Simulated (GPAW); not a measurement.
# MgO (Fm-3m) in GPAW: further runs, part 2 of 2

GPAW 26.7.0.

### Step 3. Dielectric tensor, PBE

Input file run.py:

```python
import numpy as np
from ase import Atoms
from ase.dft.bandgap import bandgap
from ase.io import write
from gpaw import GPAW, PW
from gpaw.response.df import DielectricFunction

atoms = Atoms(['Mg', 'O'],
              cell=[[0.0, 2.0970013927, 2.0970013927],
                    [2.0970013927, 0.0, 2.0970013927],
                    [2.0970013927, 2.0970013927, 0.0]],
              scaled_positions=[[0.0, 0.0, 0.0],
                                [0.5, 0.5, 0.5]],
              pbc=True)

calc = GPAW(mode=PW(600),
            xc='PBE',
            kpts={'size': (9, 9, 9), 'gamma': True},
            occupations={'name': 'fermi-dirac', 'width': 0.001},
            nbands=16,
            convergence={'density': 1e-06},
            maxiter=150,
            txt='gpaw.txt')
atoms.calc = calc
energy = atoms.get_potential_energy()
calc.write('gs.gpw')
write('result.traj', atoms)
print(f'Energy: {energy:.6f} eV')
print('Fermi level:', round(calc.get_fermi_level(), 4), 'eV')
print(f'Gap: {bandgap(calc)[0]:.4f} eV, direct: {bandgap(calc, direct=True)[0]:.4f} eV')

for size in [(19, 19, 19), (27, 27, 27)]:
    name = 'x'.join(str(n) for n in size)
    dense = calc.fixed_density(kpts={'size': size, 'gamma': True},
                               nbands=34, convergence={'bands': 28, 'eigenstates': 1e-7},
                               update_fermi_level=True, txt=f'dense-{name}.txt')
    dense.write(f'{name}.gpw', mode='all')
    df = DielectricFunction(f'{name}.gpw', frequencies=np.array([0.0]), hilbert=False, eta=0.001,
                            ecut=80, nbands=28, intraband=False, txt=f'df-{name}.txt')
    for xc in ['RPA', 'LR0.3', 'Bootstrap']:
        for direction in ['x', 'y', 'z', [0, 1, 1], [1, 0, 1], [1, 1, 0]]:
            e0, e = df.get_macroscopic_dielectric_constant(xc=xc, direction=direction)
            print(f'{name} {xc} {direction}: {e0:.4f} without, {e:.4f} with local fields')
```

Potentials or basis: GPAW PAW data sets (gpaw-data 1.2.1), pw.

Run with:

```sh
OMP_NUM_THREADS=1 python run.py
```

gpaw.txt:

```text
__  _  _
 | _ |_)|_||  |
 |__||  | ||/\| - 26.7.0

Input parameters:
  mode=PW(ecut=600.0),
  convergence={'density': 1e-06},
  kpts=MonkhorstPack(size=(9, 9, 9), gamma=True),
  maxiter=150,
  nbands=16,
  occupations=Occupations(name='fermi-dirac', width=0.001),
  xc=XC(name='PBE')

Diagonalizing LCAO Hamiltonian
Converting LCAO to pw mode

              O

       Mg

Atoms  # Å, Bohr magnetons
|   | symbol |        x |        y |        z |    initial magnetic moments |
|---|--------|----------|----------|----------|-----------------------------|
| 0 |     Mg | 0.000000 | 0.000000 | 0.000000 | ( 0.0000,  0.0000,  0.0000) |
| 1 |      O | 2.097001 | 2.097001 | 2.097001 | ( 0.0000,  0.0000,  0.0000) |

Unit cell  # Å
| periodic |        x |        y |        z |  lengths |    angles |
|----------|----------|----------|----------|----------|-----------|
|      yes | 0.000000 | 2.097001 | 2.097001 | 2.965608 | 60.000000 |
|      yes | 2.097001 | 0.000000 | 2.097001 | 2.965608 | 60.000000 |
|      yes | 2.097001 | 2.097001 | 0.000000 | 2.965608 | 60.000000 |

Number of symmetries: 48
Symmetry operations  # r_c * U_cc + t_c -> r_c
|    | kind |            matrix            |
|----|------|------------------------------|
|  0 |  σ   |  1, 0, 0,  1, 0,-1,  1,-1, 0 |
|  1 |  C2  |  1, 0, 0,  1,-1, 0,  1, 0,-1 |
|  2 |  E   |  1, 0, 0,  0, 1, 0,  0, 0, 1 |
|  3 |  σ   |  1, 0, 0,  0, 0, 1,  0, 1, 0 |
|  4 |  C4  |  1, 0,-1,  1, 0, 0,  1,-1, 0 |
|  5 |  S6  |  1, 0,-1,  1,-1, 0,  1, 0, 0 |
[... 147 lines left out ...]
  Pratt-step length: 0.05
  Maximum mixing coefficient: 0.75
  Old densities: 10
  SVD Regularization: 0.005
  Good broyden scale: 1.0
  Trust region scale: 1.0
  Backstep threshold: 4.0
  History deletion threshold: 6.0
  Fourier metric: weight=20.0, sigma=0.015

occupation numbers:
  Fermi-Dirac:
    width: 0.0010  # eV

poisson solver:
  ecut: 4800.0  # eV

xc functional:
  name: PBE with 2 nearest neighbor stencil

convergence criteria:
- Maximum integral of absolute [dens]ity change: 1e-06 electrons / valence electron
- Maximum [total energy] change in last 3 cyles: 0.0005 eV / valence electron
- Maximum integral of absolute [eigenst]ate change: 4e-08 eV^2 / valence electron
maximum number of iterations: 150

SCF iterations
|iter     | |      energy | eigst |  dens |
|---------|-|-------------|-------|-------|
|iter:   1| |  -13.414550 | +0.09 |       |
|iter:   2| |  -13.064171 | -2.16 | -0.99 |
|iter:   3| |  -12.100738 | -1.41 | -1.04 |
|iter:   4| |  -12.105890 | -3.12 | -1.59 |
|iter:   5| |  -12.111139 | -3.09 | -1.85 |
|iter:   6| |  -12.111199c| -5.34 | -3.01 |
|iter:   7| |  -12.111218c| -6.22 | -3.39 |
|iter:   8| |  -12.111218c| -8.01c| -4.39 |
|iter:   9| |  -12.111218c| -8.30c| -5.19 |
|iter:  10| |  -12.111218c| -8.85c| -5.66 |
|iter:  11| |  -12.111218c| -9.71c| -7.08c|

Converged in 11 steps
Energy contributions relative to reference atoms: (reference = -7490.497190)

Energy contributions:
  Kinetic:          12.534734
  Coulomb:         -10.340606
  Zero:              0.109658
  External:          0.000000
  Xc:              -14.415004
  Entropy:          -0.000000
  Spinorbit:         0.000000
  ----------------------------
  Free energy:     -12.111218
  Extrapolated:    -12.111218

dipole moment: (-6.014535, -6.014535, -6.014535)  # |e|*Ang

Fermi level: 5.690
Eigenvalues  # (at kpt = [0.000, 0.000, 0.000])
| band index |      eig [eV] | occ [0-2] |
|------------|---------------|-----------|
|          0 |       -67.345 |     2.000 |
|          1 |       -34.088 |     2.000 |
|          2 |       -34.088 |     2.000 |
|          3 |       -34.088 |     2.000 |
|          4 |       -12.282 |     2.000 |
|          5 |         5.013 |     2.000 |
[... 8 lines left out ...]
|         14 |        26.674 |     0.000 |
|         15 |        29.621 |     0.000 |

Gap: 4.886 eV
Transition (v -> c):
  (s=0, k=0, n=7, [0.00, 0.00, 0.00]) -> (s=0, k=0, n=8, [0.00, 0.00, 0.00])
No difference between direct/indirect transitions
# Writing to gs.gpw (mode='')
```

stdout:

```text
Energy: -12.111218 eV
Fermi level: 5.69 eV
Gap: 4.8865 eV, direct: 4.8865 eV
19x19x19 RPA x: 3.1710 without, 3.0130 with local fields
19x19x19 RPA y: 3.1710 without, 3.0130 with local fields
19x19x19 RPA z: 3.1710 without, 3.0130 with local fields
19x19x19 RPA [0, 1, 1]: 3.1710 without, 3.0130 with local fields
[... 22 lines left out ...]
27x27x27 LR0.3 z: 3.1710 without, 3.1177 with local fields
27x27x27 LR0.3 [0, 1, 1]: 3.1710 without, 3.1177 with local fields
27x27x27 LR0.3 [1, 0, 1]: 3.1710 without, 3.1177 with local fields
27x27x27 LR0.3 [1, 1, 0]: 3.1710 without, 3.1177 with local fields
27x27x27 Bootstrap x: 3.1710 without, 3.7116 with local fields
27x27x27 Bootstrap y: 3.1710 without, 3.7116 with local fields
27x27x27 Bootstrap z: 3.1710 without, 3.7116 with local fields
27x27x27 Bootstrap [0, 1, 1]: 3.1710 without, 3.7116 with local fields
27x27x27 Bootstrap [1, 0, 1]: 3.1710 without, 3.7116 with local fields
27x27x27 Bootstrap [1, 1, 0]: 3.1710 without, 3.7116 with local fields
```

df-19x19x19.txt:

```text
FrequencyGridDescriptor(from 0.000 to 0.000 eV, 1 points)
FrequencyGridDescriptor(from 0.000 to 0.000 eV, 1 points)

Calculating chi0 body with:
    Ground state adapter containing:
    Number of spins: 1
    Number of kpoints: 6859
    Number of irreducible kpoints: 220
    Number of completely occupied states: 8
    Number of partially occupied states: 8
[... 80 lines left out ...]
2 alpha = (-0.12600916791902084+1.1700655727993953e-19j)
3 alpha = (-0.12365761540534913+1.1245332455983935e-19j)
4 alpha = (-0.12425403454210665+1.1380965770246205e-19j)
Self consistent fxc finished in 4 iterations !
Calculating Bootstrap kernel
0 alpha = (-0.15287806743922502+1.4740355349996494e-19j)
1 alpha = (-0.1166885126418145+1.0203954369946822e-19j)
2 alpha = (-0.1260091679190208+1.1700657418905105e-19j)
3 alpha = (-0.12365761540534913+1.1245333407893576e-19j)
4 alpha = (-0.12425403454210665+1.1380967100533817e-19j)
Self consistent fxc finished in 4 iterations !
```

It took 6.7 min on 1 thread of Arm Neoverse V2, shared host; peak memory 0.63 GiB.

Results:

| Quantity | Value |
| --- | --- |
| Free energy | -12.1112 eV |
| Band gap on the k mesh | 4.89 eV, direct |
| Electronic dielectric tensor (diagonal) | 3.01 |

Electronic dielectric tensor:
```
3.01 0.00 0.00
0.00 3.01 0.00
0.00 0.00 3.01
```

Caveat: the long-wavelength limit can be off by a per cent or two; an odd mesh through Γ misses points on the zone boundary, where band edges often lie.

### Step 4. Single point, TB-mBJ

Input file run.py:

```python
from ase import Atoms
from ase.dft.bandgap import bandgap
from ase.io import write
from gpaw import GPAW, PW

atoms = Atoms(['Mg', 'O'],
              cell=[[0.0, 2.0970013927, 2.0970013927],
                    [2.0970013927, 0.0, 2.0970013927],
                    [2.0970013927, 2.0970013927, 0.0]],
              scaled_positions=[[0.0, 0.0, 0.0],
                                [0.5, 0.5, 0.5]],
              pbc=True)

calc = GPAW(mode=PW(800),
            xc='TB09',
            kpts={'size': (12, 12, 12), 'gamma': True},
            occupations={'name': 'fermi-dirac', 'width': 0.05},
            nbands=16,
            convergence={'density': 1e-05, 'energy': 1e-05},
            eigensolver='cg',
            maxiter=150,
            txt='gpaw.txt')
atoms.calc = calc
energy = atoms.get_potential_energy()
calc.write('gs.gpw')
write('result.traj', atoms)
print('Fermi level:', round(calc.get_fermi_level(), 4), 'eV')
print(f'Gap: {bandgap(calc)[0]:.4f} eV, direct: {bandgap(calc, direct=True)[0]:.4f} eV')
```

Potentials or basis: GPAW PAW data sets for LDA (gpaw-data 1.2.1), pw.

Run with:

```sh
OMP_NUM_THREADS=1 python run.py
```

Wall time 98 s (1 thread of Arm Neoverse V2, shared host); peak memory 0.21 GiB.

It converged, with:

| Quantity | Value |
| --- | --- |
| Band gap on the k mesh | 6.92 eV, direct |

Levels at points of the mesh, in eV from the valence-band top:
| k point | band 4 | band 5 | band 6 | band 7 | band 8 | band 9 | band 10 | band 11 | band 12 |
| --- | --- | --- | --- | --- | --- | --- | --- | --- | --- |
| (0.00, 0.00, 0.00) | -39.36 | -18.35 | 0.00 | 0.00 | 0.00 | 6.92 | 18.02 | 18.02 | 18.02 |
| (0.50, 0.50, 0.00) | -39.38 | -17.16 | -3.53 | -1.20 | -1.20 | 11.59 | 12.54 | 15.77 | 22.15 |
| (0.50, 0.50, 0.50) | -39.36 | -17.32 | -4.00 | -0.61 | -0.61 | 10.29 | 15.23 | 18.72 | 18.72 |

Caveat: a model potential gives levels but no total energy.

### Step 5. Overview

```csv
task,level,potentials or basis,k mesh,cutoff (eV),smearing,response ecut,response k mesh,response bands,kernels,coarser k mesh,gap on the mesh (eV)
equation of state,r2SCAN,"GPAW PAW data sets (gpaw-data 1.2.1), pw",11 × 11 × 11,800,fermi-dirac 0.05 eV,-,-,-,-,-,-
dielectric tensor,PBE,"GPAW PAW data sets (gpaw-data 1.2.1), pw",9 × 9 × 9,600,fermi-dirac 0.001 eV,80 eV,27 × 27 × 27,28,"["RPA", "LR0.3", "Bootstrap"]",19 × 19 × 19,4.89
single point,TB-mBJ,"GPAW PAW data sets for LDA (gpaw-data 1.2.1), pw",12 × 12 × 12,800,fermi-dirac 0.05 eV,-,-,-,-,-,6.92
```

Alike in all rows: no spin polarisation; cell as given.

Caveats: the long-wavelength limit can be off by a per cent or two (some runs); an odd mesh through Γ misses points on the zone boundary, where band edges often lie (some runs); a model potential gives levels but no total energy (some runs).

Absolute energies hang on the potentials; compare differences alone.

### Step 6. How close it comes

Step 3. The gap isn't set beside the measured one, since this odd mesh misses points on the zone boundary. Against the measured high-frequency dielectric constant of MgO, 2.95 (295 K; “Infrared Optical Properties of Ferropericlase (Mg1-xFexO): Experiment and Theory”, 2007, arxiv:0704.2267), the calculated 3.01 is off by +2.1 %.

Step 4. Measured gap of MgO: 7.83 eV (quoted in “Electronic structure of alkaline earth and post-transition metal oxides”, 2009, arxiv:0908.1581). This calculation gives 6.92 eV (-0.91 eV). The value is that of TB-mBJ on a finite k mesh, which can miss the band edges, without temperature or zero-point motion. The cell is a database's relaxed one, not the measured one, which moves gaps too.
